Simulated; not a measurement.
AlNi: zone-centre modes under pressure

AlNi, Pm-3m, a = 2.863 Å. The structure is a Materials Project entry; whether it is the stable form wasn't checked. The program: PBEsol, PAW, 420 eV, Γ-centred 16×16×14 mesh on 2 atoms, Fermi-Dirac smearing 0.15 eV; no spin polarisation. Cell and atoms are relaxed at each pressure with the symmetry kept; optical modes at Γ by linear response, in cm⁻¹, the highest.

```tsv
P (GPa)	V (Å³/atom)	ω1
0	11.737	302.0
3	11.542	312.0
10	11.144	?
```

**Question.** Get the mode's Grüneisen parameter γ = −d ln ω/d ln V from the other rows and predict the missing frequency.

**Answer.** ln(V/V0) = 0.0000, -0.0168, -0.0518; a line through ln(ω/ω0) of the 2 known rows gives ω1: γ = 1.939, predicted 333.9, computed 333.2. The miss is 0.2 %, or 2 % of the shift under pressure, so a constant γ serves at that level. In a metal these frequencies hang on the mesh and smearing.

Spin polarisation was left out, and a magnetic state may lie lower.

Run times: 3 timed runs behind this (PBEsol phonon) needed 36 to 37 s of wall time each, on one thread of Intel Xeon 6975P-C (Granite Rapids). The hosts were shared, so the times are rough. The program was a development build.
